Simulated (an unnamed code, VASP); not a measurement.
# Two plane-wave programs on In2O3

```xyz
10
Lattice="2.7877 1.6095 4.9189 -2.7877 1.6095 4.9189 0.0000 -3.2190 4.9189" Properties=species:S:1:pos:R:3 pbc="T T T"
In    0.0000    0.0000    2.1069
In    0.0000    0.0000    5.2715
In    0.0000    0.0000   12.6498
In    0.0000    0.0000    9.4853
O     0.8268   -1.7870    8.6081
O    -1.9609    0.1774    8.6081
O     1.1341    1.6095    8.6081
O    -0.8268    1.7870    6.1486
O    -1.1341   -1.6095    6.1486
O     1.9609   -0.1774    6.1486
```

Alike in both runs: functional PBE; k mesh 6 × 6 × 6; occupations gaussian, width 0.02 eV; no spin polarisation.

The unnamed code relaxed the structure, and its values are those at the end. VASP's run is a single point on that final structure, the one shown.

|  | VASP | unnamed code |
| --- | --- | --- |
| version | VASP 6.6.1 | unnamed code |
| potentials or method | VASP PAW PBE potentials, release 64 (In_d, O) | scalar-relativistic, plane waves, PAW |
| plane-wave cutoff (eV) | 520 | 420 |
| valence electrons in the cell | 88 | 88 |

```tsv
	VASP	unnamed code	unnamed code less VASP
gap on the k mesh at the Fermi level (eV)	0.96	0.97	+0.007
least direct gap on the mesh (eV)	1.04	1.04	+0.007
pressure (GPa)	0.4	0.0	-0.40
rms of the force components (eV/Å)	0.009	0.002	-0.0066
```

Caveats: spin-orbit coupling is left out, which moves the levels of the heavy elements. A k mesh can miss the band edges. PBE gaps usually lie below the measured ones, often by a third to a half.

How long it took:

- unnamed code: 61 s of wall time on 1 thread of an Arm Neoverse V2, started by `dft run input.yaml --threads 1 --pin off --max-ram 2560MiB --backend cpu --events-out ev --progress --plain --runs-dir out`.

Each run was timed once on a shared host, so it is rough. The unnamed code's time covers its whole relaxation, of 4 steps. The unnamed code was a development build. These times show the scale of the cost.
